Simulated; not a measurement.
Free-standing chains of the atoms of ZrO, named by their start (strip: triangular double chain, ladder: square double chain); atoms and period are relaxed, and energies count from relaxed bulk ZrO (Fm-3m, 11.67 Å³/atom, gap on the mesh 0.00 eV).

Level of theory: DFT PBEsol, scalar-relativistic, plane waves, PAW.

Settings: cutoff 420 eV, Γ-centred mesh 1×1×30 on the computed 2-atom cell, Gaussian smearing of 0.05 eV; collinear spin from starting moments 1.5 0.5 μB.

Start (strip chain):

```
Zr O
1.0
    10.80000    0.00000    0.00000
     0.00000    9.30000    0.00000
     0.00000    0.00000    2.16414
Zr O
1 1
Cartesian
  4.4813 4.6500 0.0000
  6.3187 4.6500 1.0821
```

Give the relaxed structure and its energy.

The free energy falls by 1968 meV/atom. It ends far from its start (an atom moved by over half a bond, or the period changed much).

| Property | Result |
| --- | --- |
| excess energy (eV per host atom) | 1.801 |
| period (Å) | 3.360 |
| gap on the mesh (eV) | 0 |
| highest filled level or Fermi level under vacuum (eV) | 3.69 |
| size of the moment (μB per cell) | 2.00 |

Relaxed structure:
```
Zr O
1.0
    10.80000    0.00000    0.00000
     0.00000    9.30000    0.00000
     0.00000    0.00000    3.35974
Zr O
1 1
Direct
  0.45587 0.50000 0.00000
  0.54413 0.50000 0.50000
```

Each run keeps its start's symmetry and one magnetic start, so lower states can exist.

It took 6.3 min on 2 threads of Arm Neoverse V1 (shared host), peak memory 0.65 GiB.